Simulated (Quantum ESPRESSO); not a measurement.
# EuO: equation of state with PBE

Crystal: EuO.

```
CELL_PARAMETERS angstrom
0.00000 2.57195 2.57195
2.57195 0.00000 2.57195
2.57195 2.57195 0.00000
ATOMIC_POSITIONS crystal
Eu 0.00000 0.00000 0.00000
O 0.50000 0.50000 0.50000
```

- Program: Quantum ESPRESSO 7.5
- Task: equation of state
- Functional: PBE
- Potentials or basis: SSSP 1.3 efficiency PBE
- Cutoff: 748 eV
- Density cutoff: 5987 eV
- k mesh: 9 × 9 × 9
- Occupations: fermi-dirac, width 0.05 eV
- Spin: collinear spin, ferromagnetic start
- Starting moments: [7.0, 0.0] μB
- Mixing beta: 0.3
- Most SCF iterations: 120
- SCF threshold: 4e-10 Ry

```yaml
Equilibrium_volume: 16.22 Å³/atom
Bulk_modulus: 100 GPa
Pressure_derivative_of_the_bulk_modulus: 4.9
```

Energy against volume, from the lowest point:
| volume (Å³/atom) | energy (meV/atom) |
| --- | --- |
| 15.992 | 0.76 |
| 16.333 | 0.00 |
| 16.673 | 3.47 |
| 17.013 | 10.76 |
| 17.354 | 21.35 |
| 17.694 | 34.89 |
| 18.034 | 51.02 |

All runs of the series together: 12 min on 1 thread of Arm Neoverse V1, with other jobs on the host.

Caveat: without U or exact exchange the f levels are misplaced, which can close gaps and shift moments and volumes. The state reached can hang on the start; a lower one may exist.
